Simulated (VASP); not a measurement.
# TiS (P-6m2) in VASP: notebook

Runs on TiS. Level: PBE. Tasks: single point.

Everything below comes from runs of VASP 6.6.1. Logs are shortened: lines on timing, memory, paths and dates and some standing lists are left out, and cuts for length are marked.

### Step 1. The structure

Symmetry: P-6m2, No. 187, hexagonal system. Conventional cell: a = 3.267 Å, b = 3.267 Å, c = 3.217 Å, α = 90.00°, β = 90.00°, γ = 120.00°. Around Ti (site symmetry -6m2) lie 6 S at 2.48 Å. S (site symmetry -6m2) has 6 Ti at 2.48 Å as nearest neighbours.

The cell comes from a database or a generator and needn't be the stable form of this composition.

### Step 2. Single point, PBE, collinear spin, typed start

File INCAR:

```
ALGO = Normal
EDIFF = 1E-6
ENCUT = 520
GGA = PE
ISIF = 2
ISMEAR = 0
ISPIN = 2
LASPH = T
LCHARG = F
LMAXMIX = 4
LORBIT = 11
LREAL = F
LWAVE = F
MAGMOM = 1 0
NBANDS = 20
NELM = 150
PREC = Accurate
SIGMA = 0.1
```

File KPOINTS:

```
k-points
0
Gamma
  6 6 6
```

File POSCAR:

```
TiS
1.0
    3.2671706700      0.0000000000      0.0000000000
   -1.6335853300      2.8294529900      0.0000000000
    0.0000000000      0.0000000000      3.2170620000
Ti S
1 1
Direct
    0.6666666900      0.3333333400      0.0000000000
    0.0000000000      0.0000000000      0.5000000000
```

Potentials or basis: VASP PAW PBE potentials, release 64 (Ti_sv, S).

Launch:

```
cat potpaw_PBE.64/Ti_sv/POTCAR potpaw_PBE.64/S/POTCAR > POTCAR
mpirun -np 1 vasp_std > vasp.out
```

OUTCAR:

```text
EDIFF = 1E-6
   ENCUT = 520
   GGA = PE
   ISIF = 2
   ISMEAR = 0
   ISPIN = 2
   LASPH = T
   LORBIT = 11
   LREAL = F
   NELM = 150
   PREC = Accurate

 ion  position               nearest neighbor table
   1  0.667  0.333  0.000-   2 2.48   2 2.48   2 2.48   2 2.48   2 2.48   2 2.48
   2  0.000  0.000  0.500-   1 2.48   1 2.48   1 2.48   1 2.48   1 2.48   1 2.48

  LATTYP: Found a hexagonal cell.
 ALAT       =     3.2671706700
 C/A-ratio  =     0.9846629775

  Lattice vectors:

 A1 = (   3.2671706700,   0.0000000000,   0.0000000000)
 A2 = (  -1.6335853300,   2.8294529900,   0.0000000000)
 A3 = (   0.0000000000,   0.0000000000,   3.2170620000)

Analysis of symmetry for initial positions (statically):
=====================================================================
 Subroutine PRICEL returns:
 Original cell was already a primitive cell.

 Routine SETGRP: Setting up the symmetry group for a
 hexagonal supercell.

 Subroutine GETGRP returns: Found 12 space group operations
 (whereof 12 operations were pure point group operations)
 out of a pool of 24 trial point group operations.

The static configuration has the point symmetry D_3h.

Analysis of symmetry for dynamics (positions and initial velocities):
=====================================================================
 Subroutine PRICEL returns:
 Original cell was already a primitive cell.

 Routine SETGRP: Setting up the symmetry group for a
 hexagonal supercell.

 Subroutine GETGRP returns: Found 12 space group operations
 (whereof 12 operations were pure point group operations)
 out of a pool of 24 trial point group operations.

The dynamic configuration has the point symmetry D_3h.

Analysis of structural, dynamic, and magnetic symmetry:
=====================================================================
 Subroutine PRICEL returns:
 Original cell was already a primitive cell.

 Routine SETGRP: Setting up the symmetry group for a
 hexagonal supercell.

 Subroutine GETGRP returns: Found 12 space group operations
 (whereof 12 operations were pure point group operations)
 out of a pool of 24 trial point group operations.

The overall configuration has the point symmetry D_3h.

 Subroutine INISYM returns: Found 12 space group operations
 (whereof 12 operations are pure point group operations),
 and found     1 'primitive' translations

----------------------------------------------------------------------------------------

                                     Primitive cell

  volume of cell :      29.7395

  direct lattice vectors                    reciprocal lattice vectors
     3.267170670  0.000000000  0.000000000     0.306075226  0.176712601  0.000000000
    -1.633585330  2.829452990  0.000000000     0.000000000  0.353425204  0.000000000
     0.000000000  0.000000000  3.217062000     0.000000000  0.000000000  0.310842626

  length of vectors
     3.267170670  3.267170833  3.217062000     0.353425222  0.353425204  0.310842626

  position of ions in fractional coordinates (direct lattice)
     0.666666690  0.333333340  0.000000000
     0.000000000  0.000000000  0.500000000

  ion indices of the primitive-cell ions
   primitive index   ion index
                 1           1
                 2           2

----------------------------------------------------------------------------------------

 KPOINTS: k-points

Automatic generation of k-mesh.
 Grid dimensions read from file:
 generate k-points for:    6    6    6

 Generating k-lattice:

  Cartesian coordinates                     Fractional coordinates (reciprocal lattice)
     0.051012538  0.029452100  0.000000000     0.166666667 -0.000000000  0.000000000
     0.000000000  0.058904201  0.000000000     0.000000000  0.166666667  0.000000000
     0.000000000  0.000000000  0.051807104     0.000000000  0.000000000  0.166666667

  Length of vectors
     0.058904204  0.058904201  0.051807104

  Shift w.r.t. Gamma in fractional coordinates (k-lattice)
     0.000000000  0.000000000  0.000000000

 Subroutine IBZKPT returns following result:
 ===========================================

 Found     28 irreducible k-points:

 Following reciprocal coordinates:
            Coordinates               Weight
  0.000000  0.000000  0.000000      1.000000
  0.166667  0.000000  0.000000      6.000000
  0.333333  0.000000  0.000000      6.000000
  0.500000  0.000000  0.000000      3.000000
  0.166667  0.166667  0.000000      6.000000
  0.333333  0.166667  0.000000     12.000000
[... 16 lines left out ...]
  0.166667  0.000000  0.500000      6.000000
  0.333333  0.000000  0.500000      6.000000
 [... further k-points ...]
   k-points           NKPTS =     28   k-points in BZ     NKDIM =     28   number of bands    NBANDS=     20
   number of dos      NEDOS =    301   number of ions     NIONS =      2
   total plane-waves  NPLWV =  13824
   dimension x,y,z NGX =    24 NGY =   24 NGZ =   24
   dimension x,y,z NGXF=    48 NGYF=   48 NGZF=   48
   ions per type =               1   1
   NGX,Y,Z   is equivalent  to a cutoff of  12.21, 12.21, 12.40 a.u.
   NGXF,Y,Z  is equivalent  to a cutoff of  24.42, 24.42, 24.80 a.u.
 SYSTEM =  unknown system
   PREC   = accura    normal or accurate (medium, high low for compatibility)
   ISTART =      0    job   : 0-new  1-cont  2-samecut
   ICHARG =      2    charge: 1-file 2-atom 10-const
   ISPIN  =      2    spin polarized calculation?
   LNONCOLLINEAR =      F non collinear calculations
   LSORBIT =      F    spin-orbit coupling
   LASPH  =      T    aspherical Exc in radial PAW
   ENCUT  =  520.0 eV  38.22 Ry    6.18 a.u.   6.07  6.07  5.98*2*pi/ulx,y,z
   NELM   =    150;   NELMIN=  2; NELMDL= -5     # of ELM steps
   EDIFF  = 0.1E-05   stopping-criterion for ELM
   LREAL  =      F    real-space projection
   EDIFFG = 0.1E-04   stopping-criterion for IOM
   NSW    =      0    number of steps for IOM
   IBRION =     -1    ionic relax: 0-MD 1-quasi-New 2-CG
   NFREE  =      0    steps in history (QN), initial steepest desc. (CG)
   ISIF   =      2    stress and relaxation
   ISYM   =      2    0-nonsym 1-usesym 2-fastsym
   POTIM  = 0.5000    time-step for ionic-motion
   TEBEG  =    0.0;   TEEND  =   0.0 temperature during run
   PSTRESS=    0.0 pullay stress
   NELECT =      18.0000    total number of electrons
   NUPDOWN=      -1.0000    fix difference up-down
   EMIN   =  10.00;   EMAX   =-10.00  energy-range for DOS
   EFERMI =   0.00;   METHOD = LEGACY
   ISMEAR =     0;   SIGMA  =   0.10  broadening in eV -4-tet -1-fermi 0-gaus
   EFERMI_NEDOS =   21; number of points for ismear=-14 and -15
   IALGO  =     38    algorithm
   IMIX   =      4    mixing-type and parameters
     AMIX     =   0.40;   BMIX     =  1.00
     AMIX_MAG =   1.60;   BMIX_MAG =  1.00
  volume/ion in A,a.u.               =      14.87       100.35
  Fermi-wavevector in a.u.,A,eV,Ry     =   1.384802  2.616897 26.091583  1.917677
  Thomas-Fermi vector in A             =   2.509272
   LORBIT       =     11    0 simple, 1 ext, 2 COOP (PROOUT), +10 PAW based schemes
   GGA     = PE    functional components
   LHFCALC =     F    Hartree Fock is set to
   AEXX    =    0.0000 exact exchange contribution
   IVDW    =     0    specifies the selected vdW correction
   LEPSILON=     F    determine dielectric tensor
   LRPA    =     F    only Hartree local field effects (RPA)
 spin polarized calculation
 Gauss-broadening in eV      SIGMA  =   0.10
  energy-cutoff  :      520.00
  volume of cell :       29.74
 maximum number of plane-waves:       813
   NGX = 13   NGY = 13   NGZ = 11

 number of electron      17.9999995 magnetization       0.0024164

 number of electron      17.9999995 magnetization      -0.0002143

 Free energy of the ion-electron system (eV)
  ---------------------------------------------------
  ext. energy  EPLUGINS =         0.00000000
  ---------------------------------------------------
  free energy    TOTEN  =       -14.92405480 eV

  energy without entropy =      -14.92231525  energy(sigma->0) =      -14.92318503

 E-fermi :   9.8530     XC(G=0): -11.7310

 val. band max:        9.8130145260   @ k =   0.0000   0.0000   0.3333
 cond. band min:       9.8953411489   @ k =   0.3333   0.3333   0.0000
 fundamental gap:      0.0823266229
 Fermi energy:         9.8530075439

 spin component 1

 k-point     1 :       0.0000    0.0000    0.0000
  band No.  band energies     occupation
      1     -47.4136      1.00000
      2     -23.7321      1.00000
      3     -23.5585      1.00000
      4     -23.5585      1.00000
      5      -5.9089      1.00000
      6       6.6873      1.00000
[... 12 lines left out ...]
     19      23.8885      0.00000
     20      25.5846      0.00000
[... 507 lines left out ...]
 k-point    24 :       0.3333    0.0000    0.5000
  band No.  band energies     occupation
      1     -47.3838      1.00000
      2     -23.8787      1.00000
      3     -23.6823      1.00000
      4     -23.5748      1.00000
      5      -3.9540      1.00000
      6       3.1227      1.00000
[... 12 lines left out ...]
     19      24.0114      0.00000
     20      27.9549      0.00000

 [... further k-points ...]

 spin component 2

 k-point     1 :       0.0000    0.0000    0.0000
  band No.  band energies     occupation
      1     -47.4136      1.00000
      2     -23.7322      1.00000
      3     -23.5586      1.00000
      4     -23.5586      1.00000
      5      -5.9090      1.00000
      6       6.6872      1.00000
[... 12 lines left out ...]
     19      23.8883      0.00000
     20      25.5846      0.00000
[... 507 lines left out ...]
 k-point    24 :       0.3333    0.0000    0.5000
  band No.  band energies     occupation
      1     -47.3839      1.00000
      2     -23.8788      1.00000
      3     -23.6824      1.00000
      4     -23.5749      1.00000
      5      -3.9542      1.00000
      6       3.1227      1.00000
[... 12 lines left out ...]
     19      24.0113      0.00000
     20      27.9548      0.00000

 [... further k-points ...]

------------------------ aborting loop because EDIFF is reached ----------------------------------------

  FORCE on cell =-STRESS in cart. coord.  units (eV):
  Direction    XX          YY          ZZ          XY          YZ          ZX
  --------------------------------------------------------------------------------------
  -------------------------------------------------------------------------------------
  Total        0.0208568      0.0208568      0.0253636      0.0000000     -0.0000000     -0.0000000
  in kB        1.1236336      1.1236337      1.3664293      0.0000000     -0.0000000     -0.0000000
  external PRESSURE =       1.2045655 kB  Pullay stress =       0.0000000 kB

 VOLUME and BASIS-vectors are now :
 -----------------------------------------------------------------------------
  energy-cutoff  :      520.00
  volume of cell :       29.74
      direct lattice vectors                 reciprocal lattice vectors
     3.267170670  0.000000000  0.000000000     0.306075226  0.176712601  0.000000000
    -1.633585330  2.829452990  0.000000000     0.000000000  0.353425204  0.000000000
     0.000000000  0.000000000  3.217062000     0.000000000  0.000000000  0.310842626

 POSITION                                       TOTAL-FORCE (eV/Angst)
 -----------------------------------------------------------------------------------
      1.63359      0.94315      0.00000        -0.000000      0.000000      0.000000
      0.00000      0.00000      1.60853         0.000000     -0.000000      0.000000
 -----------------------------------------------------------------------------------
    total drift:                               -0.000118     -0.000031     -0.000000

  FREE ENERGIE OF THE ION-ELECTRON SYSTEM (eV)
  ---------------------------------------------------
  free  energy   TOTEN  =       -14.9240548044 eV

  energy  without entropy=      -14.9223152544  energy(sigma->0) =      -14.92318503

 total charge

# of ion       s       p       d       tot
------------------------------------------
    1        2.155   6.140   1.980  10.275
    2        1.317   2.454   0.000   3.771
--------------------------------------------------
tot          3.472   8.594   1.980  14.046

 magnetization (x)

# of ion       s       p       d       tot
------------------------------------------
    1       -0.000   0.000  -0.000  -0.000
    2       -0.000  -0.000   0.000  -0.000
--------------------------------------------------
tot         -0.000  -0.000  -0.000  -0.000
```

Run time: 13 s. Hardware: 1 thread of Intel Xeon Platinum 8488C (Sapphire Rapids), shared host; peak memory 0.16 GiB.

What came out:

- Free energy: -14.9241 eV
- Pressure: 0.1 GPa
- Band gap on the k mesh: none (metal or under the smearing width)
- Net moment: 0.00 μB per cell
- Valence electrons inside the program's atomic spheres: Ti 10.28; S 3.77

Caveat: the k mesh is coarse (spacing up to 0.37 Å⁻¹), so the values aren't converged.

### Step 3. Single point, PBE

File INCAR:

```
ALGO = Normal ; EDIFF = 1E-7
ENCUT = 520 ; GGA = PE
ISIF = 2 ; ISMEAR = 0
LASPH = T ; LCHARG = F
LREAL = F ; LWAVE = F
NBANDS = 16 ; NELM = 100
PREC = Accurate ; SIGMA = 0.1
```

KPOINTS is that of step 2.

POSCAR is that of step 2.

Potentials or basis: VASP PAW PBE potentials, release 64 (Ti_sv, S).

Launch:

```
cat potpaw_PBE.64/Ti_sv/POTCAR potpaw_PBE.64/S/POTCAR > POTCAR
mpirun -np 1 vasp_std > vasp.out
```

Run time: 6.7 s. Hardware: 1 thread of Intel Xeon Platinum 8488C (Sapphire Rapids), shared host; peak memory 0.14 GiB.

Results (log left out):

```
Free energy            : -14.9241 eV
Pressure               : 0.2 GPa
Band gap on the k mesh : none (metal or under the smearing width)
```

Levels at points of the mesh, in eV from the Fermi level:
```
           k point  band 6  band 7  band 8  band 9  band 10  band 11  band 12  band 13
(0.00, 0.00, 0.00)   -3.17   -3.17   -2.75   -2.14     1.29     1.29     2.60     2.60
(0.50, 0.00, 0.00)   -7.48   -3.74   -3.04   -1.83     0.82     2.11     2.20     3.20
(0.00, 0.00, 0.50)   -7.91   -2.63   -2.63   -0.06    -0.06     1.68     1.85     1.85
(0.50, 0.00, 0.50)   -6.34   -6.21   -4.23   -0.63     1.99     2.22     2.40     4.17
```

Caveat: the k mesh is coarse (spacing up to 0.37 Å⁻¹), so the values aren't converged.
